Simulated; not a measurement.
# CoTe: relaxation and properties, part 2 of 4

Aim: for CoTe, find the equilibrium cell, see whether it has a gap, which orbitals make up the states near it and how charge is shared and repeat the electronic structure at other levels of theory.

DFT PBE, scalar-relativistic, plane waves, PAW. Steps at another level of theory say so in their titles or inputs.

### 4 Static run: bands, density of states and charges

The COD entry's cell or inner coordinates are ideal or old and differ from later refinements, so a difference from it is no clean test against experiment.

input.yaml

```yaml
crystal:
  lattice:
    - [3.910869694, 0.0, 0.0]
    - [-1.955434847, 3.3869125059, 0.0]
    - [0.0, 0.0, 5.298709]
  atoms:
    - { symbol: Co, position: [0.0, 0.0, 0.0] }
    - { symbol: Co, position: [0.0, 0.0, 0.5] }
    - { symbol: Te, position: [0.3333333333, 0.6666666667, 0.25] }
    - { symbol: Te, position: [0.6666666667, 0.3333333333, 0.75] }
basis:
  ecutwfc: 420
kpoints:
  mp_grid: { grid: [12, 12, 8] }
  band_path:
    path:
      - [[0.0, 0.0, 0.0], [0.5, 0.0, 0.0], [0.33333333, 0.33333333, 0.0], [0.0, 0.0, 0.0], [0.0, 0.0, 0.5], [0.5, 0.0, 0.5], [0.33333333, 0.33333333, 0.5], [0.0, 0.0, 0.5]]
      - [[0.5, 0.0, 0.5], [0.5, 0.0, 0.0]]
      - [[0.33333333, 0.33333333, 0.5], [0.33333333, 0.33333333, 0.0]]
    npoints: 14
hamiltonian:
  xc: pbe
scf:
  occupations: { method: gaussian, width: 0.1 }
output:
  forces: true
  stress: true
  eigenvalues: true
  populations: true
  dos: { projected: true, de: 0.02, nscf_kmesh: { grid: [18, 18, 12] } }
  bader: true
checkpoint:
  read: start.run
  write: ck
  compress: false
  write_wavefunctions: false
  write_every: 100000
```

Output:

```text
Warning: checkpoint.read: spin treatment differs: saved collinear, current unpolarized; the saved charge density seeds this run and the saved magnetisation is not carried: this deck is unpolarised; the saved density holds an absolute magnetisation of 4.4e-6 μB; saved orbitals and DFT+U occupations are not carried; the saved PAW projector densities are carried summed over spin
Warning: RAYON_NUM_THREADS=1 ignored (pool sized by the plan → 1); use --threads N
Engine: dft, aarch64-unknown-linux-gnu
Pseudopotentials: kind: paw
Pseudopotential: Co, paw, valence charge 17, recommended cutoff 420 eV (normal), Co.paw
Pseudopotential: Te, paw, valence charge 16, recommended cutoff 420 eV (normal), Te.paw
Functional definition: PBE
  parameter kappa = 0.804
  parameter beta = 0.06672455060314922
  exchange = pbe_x(kappa = kappa, mu = beta*pi^2/3)
  correlation = pbe_c(beta = beta)
Crystal: 4 atoms, lattice volume = 70.185 Å³
Basis set: ecut = 420 eV, 1397 PW (Γ), exchange–correlation on 54×54×72 points (8 copies of the dense FFT grid, shifted against one another)
Bands: 40, of which v1, the nominal top of the filled ones, is band 33 counted from 1 (32 counted from 0)
Symmetry: 24 space group operations
Space group: P63/mmc (ITA 194), of the structure as read, at distance tolerance 4.1e-5 Å
k-points: 95 of 1152
Non-local potential: Co, projectors of the file, l = 0: 3, l = 1: 2, l = 2: 3, l = 3: 1
Non-local potential: Te, projectors of the file, l = 0: 2, l = 1: 2, l = 2: 2, l = 3: 2
PAW form: soft (Blöchl's): semilocal exchange-correlation on the pseudo side does not see the compensation charge
PAW one-centre angular grid: Co, 590 points (default); XC on 64 Gauss nodes
PAW one-centre angular grid: Te, 590 points (default); XC on 64 Gauss nodes
Initial density: read from a saved state, or passed on in memory by an earlier SCF of this step, an earlier step, the calling program or the single point that the run made first
Initial wavefunctions: pseudopotential atomic-orbital guess
Functional: x = pbe(κ = 0.804, μ = 0.2195149727645171), c = pbe(β = 0.06672455060314922)
iter 1 solved again at ethr=9.25e-8 eV; its pass at ethr=3.10e-3 eV (dr2=6.11e-5 eV) is discarded
SCF iter   1: F=—  HF=-24212.361700 eV  |F-HF|=—  |Δ(HF+E_count)|=         —  Δρ=1.50e-6  dr2=5.49e-10  ethr=9.25e-8  ⟨swp⟩=3.8  Hψ=24720  notcnv=0
eigensolver tolerance schedule: the retry pair's looser diagonalisation over-reported the residual by 111247.76 of it (diagonalisation noise at an unbounded share of the residual, at the tolerance the schedule requests for it); recorded, not acted on — ethr = c·dr2/N_el stays at c = 1.0e-1
preconditioner: auto → Kerker (q_TF=auto, 2.700 Å⁻¹)  [metal: Δε(μ)=0.042 eV  Ē_g=7.459 eV  σ=0.100 eV  W_gap=0.23  n_scr=22 (ndim 8)  ℏωp=24.3 eV  f_vac=0.007  D(μ)=3.64/eV (n_scr^D=34)]
iter 2 did not close the SCF: its close was put off for the readings that it lacked (scf_convergence_deferred on its scf_iter line)
SCF iter   2: F=-24212.361616 eV  HF=-24212.361616 eV  |F-HF|=8.37e-11  |Δ(HF+E_count)|=   8.38e-5  Δρ=9.24e-7  dr2=1.56e-10  ethr=1.00e-12  ⟨swp⟩=3.8  Hψ=9983  notcnv=0
iter 3 did not close the SCF: its close was put off for the readings that it lacked (scf_convergence_deferred on its scf_iter line)
SCF iter   3: F=-24212.361616 eV  HF=-24212.361616 eV  |F-HF|=2.55e-11  |Δ(HF+E_count)|=  1.46e-11  Δρ=5.47e-7  dr2=6.04e-11  ethr=1.00e-12  ⟨swp⟩=1.0  Hψ=3800  notcnv=0
iter 4 did not close the SCF: its close was put off for the readings that it lacked (scf_convergence_deferred on its scf_iter line)
SCF iter   4: F=-24212.361616 eV  HF=-24212.361616 eV  |F-HF|=3.64e-12  |Δ(HF+E_count)|=  1.09e-11  Δρ=2.89e-7  dr2=1.97e-11  ethr=1.00e-12  ⟨swp⟩=1.0  Hψ=3800  notcnv=0
iter 5 did not close the SCF: its close was put off for the readings that it lacked (scf_convergence_deferred on its scf_iter line)
SCF iter   5: F=-24212.361616 eV  HF=-24212.361616 eV  |F-HF|=1.82e-11  |Δ(HF+E_count)|=  7.28e-12  Δρ=1.97e-7  dr2=9.43e-12  ethr=1.00e-12  ⟨swp⟩=1.0  Hψ=3800  notcnv=0
SCF iter   6: F=-24212.361616 eV  HF=-24212.361616 eV  |F-HF|=3.64e-12  |Δ(HF+E_count)|=  3.64e-12  Δρ=1.48e-7  dr2=5.27e-12  ethr=1.00e-12  ⟨swp⟩=1.1  Hψ=8142  notcnv=0
SCF 1 converged in 6 iterations: F = -24212.361616 eV  dr2 = 5.27e-12
NSCF: frozen V_eff on 129 k-points
NSCF: frozen V_eff on 259 k-points
SCF converged after 6 iterations
Free energy (F): -24212.361616 eV
Harris-Foulkes:  -24212.361616 eV  (|F-HF|=3.64e-12)
Internal energy: -24212.343436 eV  (E = F + TS)
E sigma→0 (E₀):  -24212.352526 eV
Entropy (-TS):   -0.018181 eV (-4.545 meV/atom)
Fermi energy:    15.745023 eV
--- Per-component energies (eV) ---
  E_band       = -908.236371
  E_kinetic    = 1275.191681
  E_local      = -8669.258349  (includes V_loc(G=0)·N_el)
  E_nonlocal   = 303.569587
  E_hartree    = 4280.115289
  E_xc         = -567.045494
  E_vxc        = -619.688456  (∫ρ·V_xc dr)
  E_paw        = -12367.209262  (= ΣΔE_a)
  E_vpaw       = -1758.280991  (= ΣTr[D̂ρ^β])
  E_aug_tail   = -0.000233  (compensation charges beyond the density's cutoff)
  E_ewald      = -8467.706654
  E_smearing   = -0.018181  (= −TS)
  E_closure    = 0.000000  (closes the sum)
  Σ components = -24212.361616   (vs F -24212.361616, Δ=0.00e0)
--- Forces (eV/Å), atoms counted from 1 ---
  atom   1  Co     0.00000000     0.00000000    -0.00000000
  atom   2  Co     0.00000000    -0.00000000     0.00000000
  atom   3  Te    -0.00000000     0.00000000    -0.00000000
  atom   4  Te    -0.00000000    -0.00000000     0.00000000
  max |Σ_I F_I| component: 1.45e-18 eV/Å
--- Stress (GPa, compression-positive) ---
        0.013371       0.000000       0.000000
       -0.000000       0.013371      -0.000000
        0.000000      -0.000000       0.014659
  P = ⅓ Tr σ = 0.0138 GPa (0.138 kbar)
--- Band table (eV; the first three rows and the last of 95) ---
  k-point 0: bands = ["-78.7979", "-78.7896", "-42.2131", "-42.1194", "-42.1171", "-42.1171", "-42.1080", "-42.1080", "-22.0555", "-22.0555", "-22.0478", "-22.0451", "-22.0327", "-22.0327", "-22.0308", "-22.0308", "-22.0297", "-22.0297", "1.1726", "4.4935", "8.5748", "11.3977", "11.3977", "13.0633", "13.7068", "13.7068", "14.1827", "14.1827", "14.8235", "14.8235", "15.0825", "15.0825", "16.2897", "17.1087", "17.8594", "17.8594", "18.0599", "20.2921", "21.1121", "21.1121"]
  k-point 1: bands = ["-78.7976", "-78.7899", "-42.2095", "-42.1230", "-42.1167", "-42.1167", "-42.1083", "-42.1083", "-22.0549", "-22.0549", "-22.0477", "-22.0452", "-22.0351", "-22.0351", "-22.0295", "-22.0295", "-22.0292", "-22.0292", "1.2484", "4.2247", "8.9507", "11.4564", "11.4564", "13.1041", "13.7440", "13.7440", "13.8398", "13.8398", "14.7873", "14.7873", "15.4289", "15.4289", "16.1057", "16.6747", "17.8230", "17.8230", "18.2765", "20.5281", "21.0636", "21.0636"]
  k-point 2: bands = ["-78.7967", "-78.7908", "-42.1994", "-42.1332", "-42.1157", "-42.1157", "-42.1093", "-42.1093", "-22.0531", "-22.0531", "-22.0474", "-22.0455", "-22.0388", "-22.0388", "-22.0289", "-22.0289", "-22.0279", "-22.0279", "1.4741", "3.6243", "9.8628", "11.6302", "11.6302", "13.1731", "13.2913", "13.2913", "13.8522", "13.8522", "14.6508", "14.6508", "15.6975", "15.7606", "16.0208", "16.0208", "17.7032", "17.7032", "18.8026", "20.8841", "20.9878", "20.9878"]
  k-point 94: bands = ["-78.7936", "-78.7936", "-42.1663", "-42.1663", "-42.1133", "-42.1133", "-42.1131", "-42.1131", "-22.0529", "-22.0529", "-22.0457", "-22.0457", "-22.0353", "-22.0353", "-22.0269", "-22.0269", "-22.0268", "-22.0268", "3.7921", "3.7921", "9.3523", "9.3523", "9.9184", "9.9184", "12.7960", "12.7960", "14.2661", "14.2661", "14.3806", "14.3806", "14.9291", "14.9291", "15.0451", "15.0451", "18.3770", "18.3770", "21.5023", "21.5023", "22.2528", "22.2528"]
--- Löwdin populations: 4 sites ---
  site symbol       q [e]
     0     Co     16.7725
     1     Co     16.7725
     2     Te     15.9399
     3     Te     15.9399
  spilling = 0.008715 (of n_electrons = 66.000000)
--- Bader charges: 4 sites ---
  site symbol  charge [e]  shift [e]
     0     Co      0.0424     0.0070
     1     Co      0.0424     0.0070
     2     Te     -0.0424     0.0070
     3     Te     -0.0424     0.0070
  estimated error of the sums over rays = 4.2e-4 e
```

It took 79 s on 1 thread of an Arm CPU, shared host; peak memory 0.63 GiB.

start.run is the saved state of the run that this one goes on from.

Per atom:

| atom | Löwdin electrons | Bader charge (e) | Bader volume (Å³) |
| --- | --- | --- | --- |
| Co1 | 16.77 | +0.04 | 12.3 |
| Co2 | 16.77 | +0.04 | 12.3 |
| Te3 | 15.94 | -0.04 | 22.8 |
| Te4 | 15.94 | -0.04 | 22.8 |

The Löwdin counts miss 0.58 of the 66 electrons, which the atomic orbitals do not span, so they are no charges.

bands.tsv at the labelled points (eV, zero at the Fermi level; the bands nearest the Fermi level):

| point | band 30 | band 31 | band 32 | band 33 | band 34 | band 35 | band 36 | band 37 |
| --- | --- | --- | --- | --- | --- | --- | --- | --- |
| Γ | -0.92 | -0.66 | -0.66 | 0.55 | 1.36 | 2.11 | 2.11 | 2.31 |
| M | -1.15 | -1.00 | -0.76 | -0.64 | -0.18 | 1.23 | 2.73 | 3.53 |
| K | -1.15 | -0.72 | -0.72 | -0.39 | -0.39 | 0.35 | 0.35 | 2.76 |
| Γ | -0.92 | -0.66 | -0.66 | 0.55 | 1.36 | 2.11 | 2.11 | 2.31 |
| A | -1.51 | -0.84 | -0.84 | 1.36 | 1.36 | 1.36 | 1.36 | 4.56 |
| L | -1.19 | -1.18 | -1.18 | 0.06 | 0.06 | 1.10 | 1.10 | 3.84 |
| H | -1.36 | -0.82 | -0.82 | -0.70 | -0.70 | 2.63 | 2.63 | 5.76 |
| A | -1.51 | -0.84 | -0.84 | 1.36 | 1.36 | 1.36 | 1.36 | 4.56 |
| L | -1.19 | -1.18 | -1.18 | 0.06 | 0.06 | 1.10 | 1.10 | 3.84 |
| M | -1.15 | -1.00 | -0.76 | -0.64 | -0.18 | 1.23 | 2.73 | 3.53 |
| H | -1.36 | -0.82 | -0.82 | -0.70 | -0.70 | 2.63 | 2.63 | 5.76 |
| K | -1.15 | -0.72 | -0.72 | -0.39 | -0.39 | 0.35 | 0.35 | 2.76 |

Counts of states by energy window (eV from the Fermi level), total and by projection:

| from | to | total | Co 4s | Co 3d | Te 5p |
| --- | --- | --- | --- | --- | --- |
| -7 | -6 | 2.03 | 0.27 | 0.16 | 1.49 |
| -6 | -5 | 1.55 | 0.13 | 0.22 | 1.10 |
| -5 | -4 | 2.85 | 0.11 | 0.71 | 1.93 |
| -4 | -3 | 3.75 | 0.06 | 1.52 | 2.06 |
| -3 | -2 | 2.60 | 0.04 | 1.90 | 0.57 |
| -2 | -1 | 7.20 | 0.08 | 6.70 | 0.17 |
| -1 | 0 | 5.72 | 0.08 | 4.92 | 0.51 |
| 0 | 1 | 3.03 | 0.06 | 1.86 | 0.86 |
| 1 | 2 | 2.37 | 0.07 | 0.99 | 1.15 |
| 2 | 3 | 0.67 | 0.03 | 0.23 | 0.37 |
| 3 | 4 | 1.21 | 0.46 | 0.11 | 0.18 |
| 4 | 5 | 2.28 | 0.75 | 0.15 | 0.39 |

The solved bands begin to run out at 5.1 eV, so nothing above is shown.

A further 40 or so states lie below the table's range.

(Continued in part 3 of 4.)
